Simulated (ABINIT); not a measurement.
# BaO (P1) in ABINIT: convergence with k mesh

Aim: find how far k mesh must go before the results for BaO settle, at PBE. This setting moves, with any that are tied to it; all else stays.

All numbers are computed with ABINIT 10.8.3 (patched build); they aren't measurements. Logs are shortened: lines on timing, memory, paths and dates and some standing lists are left out, and cuts for length are marked. The log counts tension as positive stress, the text compression.

## (1) The cell of the first run

The typed cell holds 2 atoms: a = 3.889 Å, b = 3.889 Å, c = 3.889 Å, α = 60.00°, β = 60.00°, γ = 60.00°.

The cell isn't the ideal one: atoms moved at random, drawn with an rms of 0.05 Å.

## (2) With k mesh 1 × 1 × 1

Input file run.abi:

```
pp_dirpath "./"
pseudos "Ba.upf, O.upf"

acell 3*1.0 Angstrom
rprim
     0.0000000000     2.7500000000     2.7500000000
     2.7500000000     0.0000000000     2.7500000000
     2.7500000000     2.7500000000     0.0000000000
ntypat 2
znucl 56 8
natom 2
typat 1 2
xcart
     0.0852838124    -0.0325784060    -0.0096035882
     5.2456898045     5.2305672712     5.2463757751
chkprim 0
chksymtnons 0
tolsym 1.0e-6

ecut 42.0

kptopt 1
ngkpt 1 1 1
nshiftk 1
shiftk 0.0 0.0 0.0

ixc 11

nband 12
occopt 3
tsmear 0.00367493

nstep 100
tolvrs 1.0e-10

iomode 3
prtwf 0
prtden 0
prteig 0
prtebands 0
enunit 2
```

Potentials or basis: PseudoDojo NC SR PBE v0.5 standard.

Launch:

```console
> abinit run.abi > log 2>&1
```

run.abo:

```text
.Version 10.8.3 of ABINIT
 Symmetries : space group P1 (#  1); Bravais aP (primitive triclinic)
================================================================================
 Values of the parameters that define the memory need of the present run
     intxc =       0    ionmov =       0      iscf =       7    lmnmax =       8
     lnmax =       8     mgfft =      45  mpssoang =       4    mqgrid =    3001
     natom =       2  nloc_mem =       1    nspden =       1   nspinor =       1
    nsppol =       1      nsym =       1    n1xccc =    2501    ntypat =       2
    occopt =       3   xclevel =       2
       mpw =        1848          nfft =       91125          nkpt =           1
================================================================================
================================================================================

--------------------------------------------------------------------------------
------------- Echo of variables that govern the present computation ------------
--------------------------------------------------------------------------------
 -outvars: echo values of preprocessed input variables --------
            acell      1.8897261259E+00  1.8897261259E+00  1.8897261259E+00 Bohr
              amu      1.37327000E+02  1.59994000E+01
          chkprim           0
      chksymtnons           0
             ecut      4.20000000E+01 Hartree
           enunit           2
              ixc          11
         kptrlatt        1    0    0      0    1    0      0    0    1
          kptrlen      7.34930987E+00
            natom           2
            nband          12
            ngfft          45      45      45
             nkpt           1
            nstep         100
             nsym           1
           ntypat           2
           occopt           3
           prtden           0
        prtebands           0
           prteig           0
            prtwf           0
            rprim      0.0000000000E+00  2.7500000000E+00  2.7500000000E+00
                       2.7500000000E+00  0.0000000000E+00  2.7500000000E+00
                       2.7500000000E+00  2.7500000000E+00  0.0000000000E+00
          spgroup           1
           tolsym      1.00000000E-06
           tolvrs      1.00000000E-10
           tsmear      3.67493000E-03 Hartree
            typat      1  2
           xangst      4.5130249950E-02 -1.7239750011E-02 -5.0820000149E-03
                       2.7758994981E+00  2.7678969981E+00  2.7762624981E+00
            xcart      8.5283812400E-02 -3.2578406000E-02 -9.6035882000E-03
                       5.2456898045E+00  5.2305672712E+00  5.2463757751E+00
             xred     -1.2263999996E-02  1.0415999990E-02  5.9949999917E-03
                       5.0331999966E-01  5.0622999966E-01  5.0318799966E-01
            znucl       56.00000    8.00000

================================================================================

 chkinp: Checking input parameters for consistency.

[... 99 lines left out ...]
 ------------------------------------------------
 Atom  Sphere_radius  Integrated_density
    1        2.00000          5.40021623
    2        2.00000          6.30872336
================================================================================

 ----iterations are completed or convergence reached----

 Mean square residual over all n,k,spin=   45.293E-15; max=  35.366E-14
 reduced coordinates (array xred) for    2 atoms
      -0.012263999996      0.010415999990      0.005994999992
       0.503319999663      0.506229999658      0.503187999660
 rms dE/dt=  9.5052E-02; max dE/dt=  1.5765E-01; dE/dt below (all hartree)
    1       0.157649841897      0.028743122661      0.037741572400
    2      -0.157650520768     -0.028744973152     -0.037750081047

 cartesian coordinates (angstrom) at end:
    1      0.04513024995039    -0.01723975001105    -0.00508200001489
    2      2.77589949812441     2.76789699813636     2.77626249813303

 cartesian forces (hartree/bohr) at end:
    1      0.00877090123877    -0.01603425807341    -0.01430206309000
    2     -0.00877090123877     0.01603425807341     0.01430206309000
 frms,max,avg= 1.3398696E-02 1.6034258E-02   4.657E-07  3.530E-07 -2.876E-07 h/b

 cartesian forces (eV/Angstrom) at end:
    1      0.45101787563395    -0.82451470114304    -0.73544165376363
    2     -0.45101787563395     0.82451470114304     0.73544165376363
 frms,max,avg= 6.8898864E-01 8.2451470E-01   2.395E-05  1.815E-05 -1.479E-05 e/A
 length scales=  1.889726125908  1.889726125908  1.889726125908 bohr
              =  1.000000000000  1.000000000000  1.000000000000 angstroms
 Fermi (or HOMO) energy (hartree) =   0.32456   Average Vxc (hartree)=  -0.35022
 Eigenvalues (hartree) for nkpt=   1  k points:
 kpt#   1, nband= 12, wtk=  1.00000, kpt=  0.0000  0.0000  0.0000 (reduced coord)
  -0.71274   -0.26124   -0.14520   -0.14518   -0.14512    0.26329    0.26343    0.26350
   0.38169    0.40745    0.40756    0.40772
      occupation numbers for kpt#   1
   2.00000    2.00000    2.00000    2.00000    2.00000    2.00000    2.00000    2.00000
   0.00000    0.00000    0.00000    0.00000
 Fermi (or HOMO) energy (eV) =   8.83183   Average Vxc (eV)=  -9.53010
 Eigenvalues (   eV  ) for nkpt=   1  k points:
 kpt#   1, nband= 12, wtk=  1.00000, kpt=  0.0000  0.0000  0.0000 (reduced coord)
 -19.39458   -7.10874   -3.95122   -3.95041   -3.94903    7.16456    7.16832    7.17032
  10.38630   11.08720   11.09030   11.09461

--- !EnergyTerms
iteration_state     : {dtset: 1, }
comment             : Components of total free energy in Hartree
kinetic             :  1.86372826809661E+01
hartree             :  7.74793716220276E+00
xc                  : -1.10118855290023E+01
Ewald energy        : -3.62834330872639E+01
psp_core            :  1.67394873290457E+00
local_psp           : -2.62437583626757E+01
non_local_psp       :  1.07114543810345E+00
internal            : -4.44087629647651E+01
'-kT*entropy'       : -4.47213833566316E-08
total_energy        : -4.44087630094865E+01
total_energy_eV     : -1.20842400295737E+03
band_energy         : -1.23850981510577E+00
...

 Cartesian components of stress tensor (hartree/bohr^3)
  sigma(1 1)= -1.11455263E-03  sigma(3 2)= -9.00689925E-06
  sigma(2 2)= -1.11638800E-03  sigma(3 1)=  4.92594668E-06
  sigma(3 3)= -1.11585320E-03  sigma(2 1)=  5.52243072E-06

-Cartesian components of stress tensor (GPa)         [Pressure=  3.2822E+01 GPa]
- sigma(1 1)= -3.27912704E+01  sigma(3 2)= -2.64992125E-01
- sigma(2 2)= -3.28452688E+01  sigma(3 1)=  1.44926355E-01
- sigma(3 3)= -3.28295345E+01  sigma(2 1)=  1.62475521E-01

== END DATASET(S) ==============================================================
================================================================================

 -outvars: echo values of variables after computation  --------
            acell      1.8897261259E+00  1.8897261259E+00  1.8897261259E+00 Bohr
           etotal     -4.4408763009E+01
            fcart      8.7709012388E-03 -1.6034258073E-02 -1.4302063090E-02
                      -8.7709012388E-03  1.6034258073E-02  1.4302063090E-02
            rprim      0.0000000000E+00  2.7500000000E+00  2.7500000000E+00
                       2.7500000000E+00  0.0000000000E+00  2.7500000000E+00
                       2.7500000000E+00  2.7500000000E+00  0.0000000000E+00
           strten     -1.1145526254E-03 -1.1163879961E-03 -1.1158531969E-03
                      -9.0068992518E-06  4.9259466799E-06  5.5224307238E-06
           xangst      4.5130249950E-02 -1.7239750011E-02 -5.0820000149E-03
                       2.7758994981E+00  2.7678969981E+00  2.7762624981E+00
             xred     -1.2263999996E-02  1.0415999990E-02  5.9949999917E-03
                       5.0331999966E-01  5.0622999966E-01  5.0318799966E-01
 Calculation completed.
```

Wall time 3.2 s (1 thread of Arm Neoverse V2, shared host); peak memory 0.07 GiB.

What came out:

| Quantity | Value |
| --- | --- |
| Free energy | -1208.4240 eV |
| Pressure | 32.8 GPa |
| Largest force | 1.193 eV/Å |
| Band gap on the k mesh | 3.22 eV, direct |
| Valence electrons inside the program's atomic spheres | Ba 5.40; O 6.31 |

## (3) With k mesh 2 × 2 × 2

Edit run.abi of step 2 so:

```diff
@@ -22,3 +22,3 @@
 kptopt 1
-ngkpt 1 1 1
+ngkpt 2 2 2
 nshiftk 1
```

Potentials or basis: PseudoDojo NC SR PBE v0.5 standard.

Launch:

```console
> abinit run.abi > log 2>&1
```

It took 12 s on 1 thread of Arm Neoverse V2, shared host; peak memory 0.08 GiB.

Results (log left out):

```
Free energy                                           : -1214.6886 eV
Pressure                                              : 2.5 GPa
Largest force                                         : 0.187 eV/Å
Band gap on the k mesh                                : 1.90 eV, direct
Valence electrons inside the program's atomic spheres : Ba 5.28; O 6.08
```

## (4) With k mesh 3 × 3 × 3

Edit run.abi of step 3 so:

```diff
@@ -22,3 +22,3 @@
 kptopt 1
-ngkpt 2 2 2
+ngkpt 3 3 3
 nshiftk 1
```

Launch:

```console
> abinit run.abi > log 2>&1
```

Wall time 35 s (1 thread of Arm Neoverse V2, shared host); peak memory 0.08 GiB.

Results (log left out):

```yaml
Free_energy: -1214.7367 eV
Pressure: 2.8 GPa
Largest_force: 0.003 eV/Å
Band_gap_on_the_k_mesh: 2.67 eV, indirect (least direct gap 2.78 eV)
Valence_electrons_inside_the_program's_atomic_spheres: Ba 5.28; O 6.07
```

## (5) With k mesh 4 × 4 × 4

Edit run.abi of step 4 so:

```diff
@@ -22,3 +22,3 @@
 kptopt 1
-ngkpt 3 3 3
+ngkpt 4 4 4
 nshiftk 1
```

Launch:

```console
> abinit run.abi > log 2>&1
```

Run time: 77 s. Hardware: 1 thread of Arm Neoverse V2, shared host; peak memory 0.1 GiB.

The run converged. Its results:

| Property | Result |
| --- | --- |
| Free energy | -1214.7487 eV |
| Pressure | 2.8 GPa |
| Largest force | 0.021 eV/Å |
| Band gap on the k mesh | 1.99 eV, direct |
| Valence electrons inside the program's atomic spheres | Ba 5.28; O 6.07 |

## (6) With k mesh 5 × 5 × 5

Edit run.abi of step 5 so:

```diff
@@ -22,3 +22,3 @@
 kptopt 1
-ngkpt 4 4 4
+ngkpt 5 5 5
 nshiftk 1
```

Potentials or basis: PseudoDojo NC SR PBE v0.5 standard.

Launch:

```console
> abinit run.abi > log 2>&1
```

Run time: 2.3 min. Hardware: 1 thread of Arm Neoverse V2, shared host; peak memory 0.12 GiB.

Results (log left out):

| Quantity | Value |
| --- | --- |
| Free energy | -1214.7509 eV |
| Pressure | 2.8 GPa |
| Largest force | 0.025 eV/Å |
| Band gap on the k mesh | 2.26 eV, indirect (least direct gap 2.46 eV) |
| Valence electrons inside the program's atomic spheres | Ba 5.28; O 6.07 |

## (7) With k mesh 6 × 6 × 6

Edit run.abi of step 6 so:

```diff
@@ -22,3 +22,3 @@
 kptopt 1
-ngkpt 5 5 5
+ngkpt 6 6 6
 nshiftk 1
```

Launch:

```console
> abinit run.abi > log 2>&1
```

Run time: 3.9 min. Hardware: 1 thread of Arm Neoverse V2, shared host; peak memory 0.15 GiB.

It converged, with:

```
Free energy                                           : -1214.7511 eV
Pressure                                              : 2.8 GPa
Largest force                                         : 0.026 eV/Å
Band gap on the k mesh                                : 1.99 eV, direct
Valence electrons inside the program's atomic spheres : Ba 5.28; O 6.07
```

## (8) With k mesh 8 × 8 × 8

Edit run.abi of step 7 so:

```diff
@@ -22,3 +22,3 @@
 kptopt 1
-ngkpt 6 6 6
+ngkpt 8 8 8
 nshiftk 1
```

Launch:

```console
> abinit run.abi > log 2>&1
```

Run time: 9.3 min. Hardware: 1 thread of Arm Neoverse V2, shared host; peak memory 0.25 GiB.

The run converged. Its results:

* Free energy: -1214.7512 eV
* Pressure: 2.8 GPa
* Largest force: 0.026 eV/Å
* Band gap on the k mesh: 1.99 eV, direct
* Valence electrons inside the program's atomic spheres: Ba 5.28; O 6.07

## (9) The series at a glance

| k mesh | energy less the tightest run, at zero smearing (meV/atom) | pressure (GPa) | largest force (eV/Å) | gap on the mesh (eV) | SCF cycles | CPU time (s) | peak memory (GiB) |
| --- | --- | --- | --- | --- | --- | --- | --- |
| 1 × 1 × 1 | 3163.59 | 32.82 | 1.193 | 3.216 | 16 | 3.2 | 0.07 |
| 2 × 2 × 2 | 31.32 | 2.50 | 0.187 | 1.897 | 16 | 12 | 0.08 |
| 3 × 3 × 3 | 7.24 | 2.84 | 0.003 | 2.666 | 17 | 35 | 0.08 |
| 4 × 4 × 4 | 1.26 | 2.85 | 0.021 | 1.989 | 16 | 77 | 0.1 |
| 5 × 5 × 5 | 0.16 | 2.83 | 0.025 | 2.256 | 15 | 140 | 0.12 |
| 6 × 6 × 6 | 0.03 | 2.83 | 0.026 | 1.993 | 15 | 230 | 0.15 |
| 8 × 8 × 8 | 0.00 | 2.83 | 0.026 | 1.993 | 15 | 560 | 0.25 |

Against the tightest run, the energy stays within 1 meV/atom from 5 × 5 × 5 on; the pressure stays within 0.1 GPa from 3 × 3 × 3 on; the largest force stays within 0.005 eV/Å from 4 × 4 × 4 on; the gap on the mesh stays within 0.01 eV from 6 × 6 × 6 on. Meshes of other sizes hit other points, so gaps and Fermi surfaces needn't settle smoothly. The tightest run that finished is the yardstick and may itself not be fully converged.

Caveats: spin-orbit coupling is left out, which moves the levels of the heavy elements.
